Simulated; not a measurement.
Density of states of Hg4Pt (Im-3m, a = 6.368 Å, b = 6.368 Å, c = 6.368 Å, α = 90.00°, β = 90.00°, γ = 90.00°), in states per eV and primitive cell, averaged over bins of 0.3 eV. All numbers below come from an electronic-structure code, DFT PBE, scalar-relativistic, plane waves, PAW.

Settings: cutoff 420 eV, Γ-centred mesh 8×8×8 on the computed 5-atom cell, Gaussian smearing of 0.10 eV; no spin polarisation.

The cell is relaxed at this level. The states (both spins) are summed by tetrahedra on a 12×12×12 mesh at the self-consistent density. Energies are bin centres; the table starts no lower than −8 eV and ends at 6 eV, or lower where the solved bands end.

It is a metal at this level.

```csv
E − E_F (eV),total,Hg 5d,Pt 5d,Hg 6s,Pt 6s
-7.90,4.22,3.44,0.29,0.29,0.18
-7.60,19.11,17.03,1.03,0.95,0.06
-7.30,23.78,21.88,0.82,0.95,0.07
-7.00,25.93,24.31,0.42,1.03,0.09
-6.70,28.09,27.20,0.23,0.56,0.04
-6.40,21.81,21.15,0.08,0.50,0.06
-6.10,7.26,6.38,0.04,0.68,0.12
-5.80,3.66,2.84,0.02,0.60,0.17
-5.50,1.01,0.29,0.02,0.54,0.14
-5.20,1.38,0.25,0.07,0.90,0.13
-4.90,1.50,0.26,0.12,0.97,0.11
-4.60,1.75,0.30,0.22,1.08,0.09
-4.30,2.19,0.38,0.41,1.23,0.10
-4.00,3.17,0.58,0.85,1.53,0.11
-3.70,4.34,0.74,1.70,1.61,0.18
-3.40,3.95,0.39,2.39,0.72,0.30
-3.10,6.91,0.74,4.98,0.89,0.12
-2.80,4.40,0.33,3.32,0.49,0.08
-2.50,11.46,0.84,9.29,0.99,0.06
-2.20,3.33,0.23,2.06,0.75,0.08
-1.90,1.33,0.08,0.55,0.44,0.08
-1.60,1.11,0.06,0.40,0.36,0.10
-1.30,1.10,0.06,0.34,0.35,0.12
-1.00,1.43,0.06,0.35,0.46,0.17
-0.70,1.76,0.06,0.34,0.54,0.18
-0.40,1.24,0.04,0.21,0.28,0.10
-0.10,1.06,0.02,0.12,0.12,0.04
0.20,0.65,0.00,0.05,0.01,0.00
0.50,0.96,0.02,0.14,0.16,0.01
0.80,3.01,0.09,0.64,1.04,0.12
1.10,2.80,0.05,0.37,0.82,0.13
1.40,2.63,0.04,0.20,0.49,0.16
1.70,2.26,0.04,0.14,0.37,0.14
2.00,1.97,0.03,0.10,0.26,0.12
2.30,2.29,0.03,0.10,0.22,0.14
2.60,1.97,0.02,0.08,0.21,0.12
2.90,1.99,0.02,0.07,0.21,0.12
3.20,2.16,0.02,0.06,0.18,0.09
3.50,2.18,0.02,0.05,0.17,0.09
3.80,2.50,0.02,0.05,0.18,0.10
4.10,2.30,0.01,0.04,0.14,0.07
4.40,2.12,0.01,0.03,0.13,0.08
4.70,2.51,0.02,0.03,0.15,0.14
5.00,1.81,0.01,0.02,0.10,0.11
5.30,2.62,0.02,0.02,0.11,0.13
```

The columns after the total are the Löwdin projections on the occupied valence shells of the potentials. The rest of the total lies in shells that are empty in the free atom, which aren't projected, and between the atoms.

Spin-orbit coupling is left out, which matters for the bands of heavy elements.

Run times: 3 timed runs behind this needed 4.2 to 60 s of wall time each, on one thread of Arm Neoverse V2 (where recorded). Among them: PBE single point, 60 s. Launch command of the longest: `dft run input.yaml --threads 1 --pin off --max-ram 2560MiB --backend cpu --events-out ev --progress --plain --runs-dir out`. Some hosts were shared, and the program was a development build.
